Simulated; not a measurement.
BaC2:

```
CELL_PARAMETERS angstrom
-2.20352 2.20352 3.63449
2.20352 -2.20352 3.63449
2.20352 2.20352 -3.63449
ATOMIC_POSITIONS crystal
Ba 0.00000 0.00000 0.00000
C 0.41299 0.41299 0.00000
C 0.58701 0.58701 0.00000
```

The cell comes from a database or a generator and needn't be the stable form of this composition.

Base run:

- Program: an electronic-structure code
- Functional: HSE06 form with a typed share of exact exchange
- Potentials or basis: built-in PAW
- Cutoff: 420 eV (not typed: the program's choice for these potentials)
- k mesh: 5 × 5 × 5
- Occupations: fermi-dirac, width 0.05 eV
- Spin: no spin polarisation

Its results: band gap on the k mesh 2.54 eV, indirect (least direct gap 3.23 eV); pressure -1.2 GPa; largest force 0.602 eV/Å.

**Question.** The run is repeated on the same cell with these changes: share of exact exchange from 0.15 to 0.4. What comes out?

**Answer.** Band gap on the k mesh 3.82 eV, indirect (least direct gap 4.23 eV); pressure -2.4 GPa; largest force 1.406 eV/Å.

Caveats: odd divisions of the mesh miss points on the zone boundary, where band edges often lie, so the gap on the mesh can be too wide; spin-orbit coupling is left out, which moves the levels of the heavy elements; the PAW data sets come from PBE, with cores solved anew for the run's functional, which leaves a small shift of forces and pressure; the thresholds are loose for stress; forces of over 1 eV/Å show positions far from the minimum, so gaps and moduli don't describe the material at rest (some runs).

A k mesh can miss the band edges.

Time and hardware: of two timed runs behind this (inputs of 3 atoms), the shorter took 36 s of wall time and the longer 40 s, on 2 threads of Intel Xeon Platinum 8259CL (Skylake/Cascade Lake). Launch command: `dft run input.yaml --threads 2 --pin off --max-ram 5632MiB --backend cpu --events-out ev --progress --plain --runs-dir out`. The hosts were shared with other jobs. The program was a development build.
